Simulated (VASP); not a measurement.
**ScC under changes of volume**

One of the cells (13.117 Å³/atom); the others are scaled copies at fixed shape and fractional positions:

```
Sc C
1.0
     0.00000    2.35839    2.35839
     2.35839    0.00000    2.35839
     2.35839    2.35839    0.00000
Sc C
1 1
Direct
  0.00000 0.00000 0.00000
  0.50000 0.50000 0.50000
```

The cell comes from a database or a generator and needn't be the stable form of this composition.

* Program: VASP 6.6.1
* Functional: PBE
* Potentials or basis: VASP PAW PBE potentials, release 64 (Sc_sv, C)
* Cutoff: 520 eV
* k mesh: 10 × 10 × 10
* Occupations: fermi-dirac, width 0.05 eV
* Spin: no spin polarisation

```csv
volume (Å³/atom),energy over the lowest point (meV/atom),pressure (GPa)
12.089,22.06,10.7
12.346,8.12,6.8
12.603,0.18,3.2
13.117,0.00,-2.9
13.375,?,?
13.632,17.60,-7.9
```

**Question.** What does the run at 13.375 Å³/atom give?

**Answer.** Energy over the lowest point 6.79 meV/atom; pressure -5.5 GPa.

Worked out: A Birch-Murnaghan fit of order 3 (a polynomial in V^(-2/3)) to the other rows has its minimum at 12.86 Å³/atom with B0 = V·E''(V) = 152 GPa and B' = 4.1. It gives 6.81 meV/atom at 13.375 Å³/atom, against the run's 6.79, and -dE/dV = -5.5 GPa, against -5.5.

Energies are extrapolated to zero smearing.

Time and hardware: 6 timed runs behind this (PBE equation of state; inputs of 2 atoms) took 6.1 to 10 s of wall time each (median 8.4 s), on one MPI rank of Intel Xeon 6975P-C (Granite Rapids). Launch command: `mpirun -np 1 vasp_std > vasp.out`. The hosts were shared, so the times are rough.
